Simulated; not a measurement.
# Na2CS3 and a variant

Base: a Materials Project structure (computed, not necessarily an observed phase), ions relaxed with r2SCAN at fixed cell.

Space group C2/c (No. 15); a = 10.1643, b = 6.3951, c = 8.6287 Å, β = 107.22°.

```csv
site,Wyckoff,site symmetry,x,y,z
Na,8f,1,0.6285,0.2046,0.6079
C,4e,2,0.5000,0.5950,0.7500
S7,4e,2,0.5000,0.8645,0.7500
S9,8f,1,0.8692,0.9586,0.6157
```

One atom of each set is listed; the run and its k-mesh use a cell of 12 atoms with edges of 6.00, 6.00, 8.63 Å.

All values are calculated (DFT, r2SCAN, plane waves and PAW, scalar-relativistic, 500 eV cutoff, Γ-centred 5×5×4 k-points, Fermi–Dirac smearing 0.02 eV), not measured.

(1) Variant: atom 11 (S) replaced by Se, ions relaxed, the cell held. What happens to the gradients (10²¹ V/m²)?

Results:

(1) 

```json
{"site": "Na1", "atoms alike": "1", "V_zz base": "0.47", "η base": "0.73", "V_zz variant": "0.46", "η variant": "0.89"}
{"site": "Na2", "atoms alike": "1", "V_zz base": "0.47", "η base": "0.73", "V_zz variant": "0.47", "η variant": "0.81"}
{"site": "Na3", "atoms alike": "1", "V_zz base": "0.47", "η base": "0.73", "V_zz variant": "0.50", "η variant": "0.98"}
{"site": "Na4", "atoms alike": "1", "V_zz base": "0.47", "η base": "0.73", "V_zz variant": "0.55", "η variant": "0.93"}
{"site": "C5", "atoms alike": "1", "V_zz base": "3.38", "η base": "0.08", "V_zz variant": "3.36", "η variant": "0.09"}
{"site": "C6", "atoms alike": "1", "V_zz base": "3.38", "η base": "0.08", "V_zz variant": "3.36", "η variant": "0.09"}
{"site": "S7", "atoms alike": "1", "V_zz base": "18.95", "η base": "0.83", "V_zz variant": "19.03", "η variant": "0.83"}
{"site": "S8", "atoms alike": "1", "V_zz base": "18.95", "η base": "0.83", "V_zz variant": "18.27", "η variant": "0.92"}
{"site": "S9", "atoms alike": "1", "V_zz base": "18.72", "η base": "0.81", "V_zz variant": "18.68", "η variant": "0.81"}
{"site": "S10", "atoms alike": "1", "V_zz base": "18.72", "η base": "0.81", "V_zz variant": "18.63", "η variant": "0.80"}
{"site": "S11", "atoms alike": "1", "V_zz base": "18.72", "η base": "0.81", "V_zz variant": "Se 46.4", "η variant": "0.58"}
{"site": "S12", "atoms alike": "1", "V_zz base": "18.72", "η base": "0.81", "V_zz variant": "18.11", "η variant": "0.88"}
```

The largest change of V_zz among the elements kept is on S8, from 18.95 to 18.27. In per cent, |V_zz| changes by -1 on C, -4 to 0 on S (all sites that start above 0.5). Where |V_zz| stays above 0.1, η moves most on Na3, from 0.73 to 0.98. The number of symmetry-distinct sites goes from 4 to 12.

Time and hardware: of two timed runs behind this (inputs of 12 atoms), the shorter took 57 s of wall time and the longer 3.9 min, on 4 threads of Arm Neoverse V1. Launch command: `dft run input.yaml --threads 4 --pin off --max-ram 8192MiB --backend cpu --events-out ev --progress --plain --runs-dir out`. The hosts were shared, and the program was a development build.
